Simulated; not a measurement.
**What DFT gives for YbSi$_{2}$Os$_{2}$**

```
CELL_PARAMETERS angstrom
-2.08583 2.08583 4.87389
2.08583 -2.08583 4.87389
2.08583 2.08583 -4.87389
ATOMIC_POSITIONS crystal
Yb 0.00000 0.00000 0.00000
Os 0.75000 0.25000 0.50000
Os 0.25000 0.75000 0.50000
Si 0.37500 0.37500 0.00000
Si 0.62500 0.62500 0.00000
```

Level: PBE, with U_eff = 3.85 eV on Os d, U_eff = 2.29 eV on Yb f (all-electron-ortho-atomic projectors), collinear spin; 420 eV; 6×6×6 Γ-centred mesh; tetrahedron occupations; fixed geometry.

The state carries no moments; the state need not be the lowest.

**Charges.** Bader charges in e: Yb +1.46, Si +0.58, Os -1.31. In the mean Yb gives up most and Os takes most.
**Forces.** The largest is on Si4 (and as large on other atoms): 1.20 eV/Å, components (0.00, 0.00, -1.20). It makes 60° with the line to a nearest neighbour, Os2 at 2.42 Å.
**Stress.** The pressure is -1.9 GPa (compression positive), so with the atoms held at these fractions the cell would first shrink; the forces are large, so a full relaxation may end otherwise. The principal stresses -2.9, -1.3, -1.3 GPa differ, so its shape would change too.
**At the Fermi level.** It is a metal, with about 3.5 states/eV a cell as the mean within 0.25 eV of the Fermi level, mostly Os d (41 %) and Yb f (30 %).

Origin: a database entry at a rescaled volume. Caveats: empty levels are not fully converged; the input typed no starting moments; the k mesh is coarse if the cell is a metal; forces and stress under tetrahedra may miss the slope of the energy.

Run time, from a saved density: 3.3 min on 1 thread of AMD EPYC 7R43 64-Core Processor (Zen 3) (shared host), peak memory 1.3 GiB. The time holds forces, stress, Bader, DOS, bands, ELF.
